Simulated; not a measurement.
# Sr3MgTa2O9: a ladder of calculations

Cell of run 1: a computed structure from the Materials Project (it need not be an observed phase), taken as it stands.

```cif
data_Sr3MgTa2O9
_symmetry_space_group_name_H-M 'P-3m1'
_symmetry_Int_Tables_number 164
_cell_length_a 5.7203
_cell_length_b 5.7203
_cell_length_c 7.0327
_cell_angle_alpha 90.000
_cell_angle_beta 90.000
_cell_angle_gamma 120.000
loop_
_atom_site_label
_atom_site_type_symbol
_atom_site_symmetry_multiplicity
_atom_site_Wyckoff_symbol
_atom_site_fract_x
_atom_site_fract_y
_atom_site_fract_z
Sr1 Sr 1 a 0.0000 0.0000 0.0000
Sr2 Sr 2 d 0.6667 0.3333 0.3263
Mg Mg 1 b 0.0000 0.0000 0.5000
Ta Ta 2 d 0.6667 0.3333 0.8189
O7 O 3 e 0.5000 0.0000 0.0000
O10 O 6 i 0.8315 0.6630 0.6729
```

One atom of each set is listed.

All runs are DFT with the program (plane waves and PAW, scalar-relativistic unless spin–orbit coupling is named, Γ-centred meshes, Fermi–Dirac smearing where given) in this cell.

Run 1: PBE, atoms as given; 420 eV, 5×5×4 k-points, smearing 0.02 eV.
Run 2: r2SCAN, atoms as given; 500 eV, 5×5×4 k-points, smearing 0.02 eV.
Run 3: PBE with spin–orbit coupling, atoms as given; 420 eV, 5×5×4 k-points, smearing 0.02 eV.

Question: What does each run give, and what moves the gradients most?

Answer: 

| run | Ta V_zz (η) | O7 V_zz (η) | O10 V_zz (η) |
| --- | --- | --- | --- |
| 1 | 4.63 (0.00) | 1.75 (0.10) | -1.01 (0.11) |
| 2 | 4.53 (0.00) | 1.91 (0.09) | -0.89 (0.16) |
| 3 | 4.73 (0.00) | 1.81 (0.10) | -0.98 (0.12) |

V_zz in 10²¹ V/m²; 3 of the 6 sets of like atoms are followed. Against run 1, the gradient tensors on these sites move by at most 0.18 in run 2 (O7), 0.10 in run 3 (Ta). Taken one at a time, the functional (r2SCAN with its higher cutoff) moves the tensors on these sites by up to 0.18 (largest principal value of the change, on O7), spin–orbit coupling by 0.10 (Ta).

With these PAW files V_zz is typically within 2 to 3 % of all-electron values, but misses above 10 % occur on Ta. In runs 1, 2, 3 the atoms aren't at the calculated equilibrium (largest force 0.26, 0.55, 0.28 eV/Å). The cell isn't the equilibrium one in run 2 (calculated pressure -6 GPa), and the entry's cell may itself be off.

Timing: 3 timed runs behind this (inputs of 15 atoms) took 18 s to 2 min of wall time each, on one thread of Intel Xeon Platinum 8488C (Sapphire Rapids). Launch command: `dft run input.yaml --threads 1 --pin off --max-ram 2560MiB --backend cpu --events-out ev --progress --plain --runs-dir out`. The hosts were shared, so the times are rough. The program was a development build.
